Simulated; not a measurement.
## BiS: distorted cells

Theory: DFT PBEsol, scalar-relativistic, plane waves, PAW.

Cutoff 420 eV; k points 10×10×4 on the computed 4-atom cell (Γ-centred); Gaussian smearing, width 0.10 eV; no spin polarisation.

Reference cell:

```yaml
crystal:
  lattice:
    - [2.84711, -2.80452, 0.00000]
    - [2.84711, 2.80452, 0.00000]
    - [-1.65829, 0.00000, 10.92523]
  atoms:
    - { symbol: Bi, position: [0.18918, 0.18918, 0.34271] }
    - { symbol: Bi, position: [0.81083, 0.81083, 0.65729] }
    - { symbol: S, position: [0.73361, 0.73361, 0.38560] }
    - { symbol: S, position: [0.26639, 0.26639, 0.61440] }
```

Each variant moves atoms of this cell by the vectors given, if any (Å), and then applies a symmetric strain (tensor components, Cartesian axes). The reference cell isn't relaxed at this level. Energies are per atom at zero smearing, counted from the lowest variant. Pressure is positive in compression.

1. strain (xx yy zz yz xz xy, %) -4.16 1.28 -0.61 1.76 -0.80 -1.73; moves: Bi1 (-0.031, 0.023, -0.133); Bi2 (0.016, -0.005, 0.092); S3 (0.003, 0.039, -0.037); S4 (0.012, -0.056, 0.077)
2. no strain; moves: Bi1 (0.000, 0.045, 0.000)
3. strain (xx yy zz yz xz xy, %) -2.82 -2.12 -4.35 0.00 4.00 0.00; moves: Bi1 (0.016, 0.000, 0.020); Bi2 (-0.016, 0.000, -0.020); S3 (-0.018, 0.000, 0.029); S4 (0.018, 0.000, -0.029)
4. strain (xx yy zz yz xz xy, %) 5.18 5.66 3.92 0.00 -0.57 0.00; moves: Bi1 (-0.092, 0.000, 0.103); Bi2 (0.092, 0.000, -0.103); S3 (0.028, 0.000, 0.007); S4 (-0.028, 0.000, -0.007)

```csv
variant,ΔE (meV/atom),P (GPa),largest force (eV/Å),gap on mesh (eV),space group
1,27.0,-0.92,0.46,0,P1
2,0.0,-1.36,0.29,0,P1
3,?,?,?,?,?
4,87.3,-3.48,0.60,0,C2/m
```

Problem. Give the withheld rows.

Solution.
```tsv
variant	ΔE (meV/atom)	P (GPa)	largest force (eV/Å)	gap on mesh (eV)	space group
3	18.6	2.65	0.78	0	C2/m
```

Spin-orbit coupling is left out, which matters for the bands of heavy elements. Each cell of BiS holds layers, and where no dispersion correction was added their binding is poorly described.

Cost: 4 timed runs behind this (PBEsol single point; inputs of 4 atoms) needed 18 to 66 s of wall time each, on one thread (processor not recorded). Launch command: `dft run input.yaml --threads 1 --pin off --max-ram 1331MiB --backend cpu --events-out ev --progress --plain --runs-dir out`. The program was a development build.
